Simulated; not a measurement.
Input and command of a calculation (plane waves; scalar-relativistic PAW potentials unless the input names others):

```yaml
crystal:
  lattice:
    - [0.0, 2.1708986267, 2.1708986267]
    - [2.1708986267, 0.0, 2.1708986267]
    - [2.1708986267, 2.1708986267, 0.0]
  atoms:
    - { symbol: Ta, position: [0.5, 0.5, 0.5] }
    - { symbol: "N", position: [0.0, 0.0, 0.0] }
basis:
  ecutwfc: 420
kpoints:
  mp_grid: { grid: [16, 16, 16] }
hamiltonian:
  xc: lda+u
scf:
  occupations: { method: fermi_dirac, width: 0.15 }
  max_iter: 80
output:
  forces: true
  eigenvalues: true
  stress: true
```

```bash
dft run input.yaml --threads 1 --pin off --max-ram 3072MiB --backend cpu --events-out ev --progress --plain --runs-dir out
```

What will the program do with this input?

The program refuses it, because of an unknown functional (hamiltonian.xc: "lda" → "lda+u"). With the sound run's settings it is accepted.

Abridged log:
```
Error: YAML parse error: error: line 14 column 7: hamiltonian.xc: unknown variant `lda+u`, expected one of `lda`, `lda-pw`, `pw92`, `pbe`, `pbesol`, `rpbe`, `revpbe`, `blyp`, `pbe0`, `revpbe0`, `b3lyp`, `b3lyp5`, `hse06`, `wpbeh`, `hiss`, `lc_wpbe`, `cam_b3lyp`, `hf`, `r2scan`, `r2scanh`, `r2scan0`, `r2scan50`
  --> <input>:14:7
   |
12 |   mp_grid: { grid: [16, 16, 16] }
13 | hamiltonian:
14 |   xc: lda+u
   |       ^ hamiltonian.xc: unknown variant `lda+u`, expected one of `lda`, `lda-pw`, `pw92`, `pbe`, `pbesol`, `rpbe`, `revpbe`, `blyp`, `pbe0`, `revpbe0`, `b3lyp`, `b3lyp5`, `hse06`, `wpbeh`, `hiss`, `lc_wpbe`, `cam_b3lyp`, `hf`, `r2scan`, `r2scanh`, `r2scan0`, `r2scan50`
15 | scf:
16 |   occupations: { method: fermi_dirac, width: 0.15 }
   |
```